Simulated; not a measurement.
Calculated gradients around a point defect for BN with oxygen replacing N

Defect: oxygen replacing N, cell charge +1, 54 atoms; a supercell of BN (zinc blende type, F-43m) built from an entry of the Crystallography Open Database (COD), with the ions relaxed around the defect (PBE).

Space group F-43m (No. 216); a = 10.8450 Å.

| site | Wyckoff | site symmetry | x | y | z |
| --- | --- | --- | --- | --- | --- |
| B1 | 16e | .3m | 0.4124 | 0.0876 | 0.4124 |
| B3 | 24g | 2.mm | 0.7500 | 0.0840 | 0.7500 |
| B5 | 48h | ..m | 0.7507 | 0.9169 | 0.5831 |
| B14 | 4d | -43m | 0.7500 | 0.7500 | 0.7500 |
| B18 | 16e | .3m | 0.0832 | 0.5832 | 0.9168 |
| O | 4a | -43m | 0.5000 | 0.0000 | 0.5000 |
| N29 | 48h | ..m | 0.6663 | 0.0001 | 0.6663 |
| N32 | 16e | .3m | 0.8334 | 0.8334 | 0.6666 |
| N36 | 16e | .3m | 0.1667 | 0.6667 | 0.8333 |
| N42 | 24f | 2.mm | 0.0000 | 0.6666 | 0.0000 |

One atom of each set is listed; the run and its k-mesh use a cell of 54 atoms with edges of 7.67, 7.67, 7.67 Å.

The numbers come from a DFT calculation (PBE, plane waves and PAW (field gradients read without the response of the frozen cores, which leaves them typically 4 to 6 % off), scalar-relativistic, 420 eV cutoff, Γ-centred 4×4×4 k-points, Fermi–Dirac smearing 0.01 eV, cell charge +1).

C_Q = eQV_zz/h, which is 24.18 MHz for Q = 1 b and V_zz = 10²¹ V/m²; η = (V_xx − V_yy)/V_zz.

Moments used: Q(17O) = -25.58 mb; Q(11B) = 40.59 mb; Q(14N) = 20.44 mb.

Problem. List the sites by distance from the defect with their parameters.

Solution. The run is not spin-polarised.

```csv
site,atoms alike,distance (Å),V_zz (10²¹ V/m²),η,C_Q (MHz)
O,1,0.00,0.00,–,0
B1,4,1.64,2.12,0.00,2.08
N29,12,2.55,0.44,0.93,0.220
B5,12,3.00,-0.14,0.95,-0.141
N42,6,3.62,0.054,0.87,0.027
B3,6,3.94,-0.17,0.91,-0.165
N36,4,4.43,-0.088,0.00,-0.044
B18,4,4.70,0.051,0.00,0.050
```

The nearest sites are listed, then the nearest (where missing) and the farthest of each element: 8 of 10 sites, with |V_zz| up to 0.14 on the others.

In the pure host every site is cubic and has no gradient, so all of these come from the defect and its images.

The impurity has 4 B at 1.64 Å.

The defect repeats with the cell of 54 atoms, so it feels its images. B3, N36 and B18 lie about as near to a second image as to the first, so V_zz and η there (zeros too) aren't those beside a lone defect. The relaxation keeps the site symmetry -43m of the start, so the impurity can't leave its site; a start off the site could end lower. A uniform background compensates the cell's charge. The cell keeps the host's lattice, and with the defect in it the PBE pressure is 6 GPa (in a charged cell this depends on the convention for the mean potential). Where η is near 1 the sign of V_zz means little.

Time and hardware: the run behind this (54 atoms in its input) took 13 s of wall time on 4 threads of AMD EPYC 9R45 (Zen 5), with a peak memory of 1.7 GiB. Command: `dft run input.yaml --threads 4 --pin off --max-ram 8192MiB --backend cpu --events-out ev --progress --plain --runs-dir out`. The machine was shared, so the time is rough. The program was a development build.
